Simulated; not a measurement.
## Phonon spectrum of Te2W

These are results of DFT PBE, scalar-relativistic, plane waves, PAW, not measurements. Settings: 420 eV plane-wave cutoff, Γ-centred 12×12×2 mesh, fixed occupations. No spin polarisation. Phonons by linear response, acoustic sum rule imposed.

The cell, relaxed at this level:
```yaml
crystal:
  lattice:
    - [3.55947, 0.00000, 0.00000]
    - [-1.77973, 3.08259, 0.00000]
    - [0.00000, 0.00000, 15.41989]
  atoms:
    - { symbol: Te, position: [0.33333, 0.66667, 0.86764] }
    - { symbol: Te, position: [0.66667, 0.33333, 0.13236] }
    - { symbol: Te, position: [0.66667, 0.33333, 0.36764] }
    - { symbol: Te, position: [0.33333, 0.66667, 0.63236] }
    - { symbol: W, position: [0.33333, 0.66667, 0.25000] }
    - { symbol: W, position: [0.66667, 0.33333, 0.75000] }
```

It was relaxed at this level from a Materials Project cell. Spin–orbit coupling is left out, which matters for heavy elements. The q mesh is coarse, so values between its points are rough. Modes under 40 cm⁻¹ are poorly fixed. No dispersion correction is applied, so modes and constants that involve weak contacts between layers, chains or molecules come out too soft.

Force constants from linear response on a 2×2×1 q mesh.

**Question.** Is the structure dynamically stable on this mesh?

**Answer.** Yes, on this mesh: no mode is imaginary.

**Question.** Give the frequencies (cm⁻¹; i marks imaginary ones) at the irreducible q points, in fractions of the reciprocal vectors, the Γ row without the LO field.

**Answer.**
```csv
q,star,frequencies
0.000 0.000 0.000,1,0 0 0 9 9 10 118 118 118 118 174 174 192 192 192 192 237 238
0.000 -0.500 0.000,3,68 69 77 78 94 96 133 133 150 152 164 164 188 188 201 201 206 206
```

The PBE phonon run behind this took 23 min (wall time) on one thread of Intel Xeon 6975P-C (Granite Rapids), with a peak memory of 2.1 GiB. Command: `dft run input.yaml --threads 1 --pin off --max-ram 2560MiB --backend cpu --events-out ev --progress --plain --runs-dir out`. The host was shared with other jobs. The program was a development build.
